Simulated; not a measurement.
YbO, 2 atoms in the cell. It takes space group Fm-3m (No. 225, cubic). The conventional cell has a = 4.860 Å, b = 4.860 Å, c = 4.860 Å, α = 90.00°, β = 90.00°, γ = 90.00°. Around Yb (site symmetry m-3m) lie 6 O at 2.43 Å. Around O (site symmetry m-3m) lie 6 Yb at 2.43 Å. 

| Item | Value |
| --- | --- |
| Program | unnamed code |
| Task | single point |
| Functional | r2SCAN0 form with a typed share of exact exchange |
| Potentials or basis | built-in PAW |
| Cutoff | 500 eV (not typed: the program's choice for these potentials) |
| k mesh | 5 × 5 × 5 |
| Occupations | fermi-dirac, width 0.05 eV |
| Spin | collinear spin, ferromagnetic start |
| Starting moments | [1.0, 0.0] μB |
| Share of exact exchange | 0.35 |

Potentials or basis: built-in PAW.

Launch:

```bash
$ dft run input.yaml --threads 2 --pin off --max-ram 5632MiB --backend cpu --events-out ev --progress --plain --runs-dir out
```

Hardware: 2 threads of Arm Neoverse V2, on a shared host.

How long does it take, and how much memory?

Run time: 34 s on 2 threads of Arm Neoverse V2, on a shared host, peak memory 0.86 GiB. Counts: scf iterations 46, plane waves 725, k points 10, bands 20.
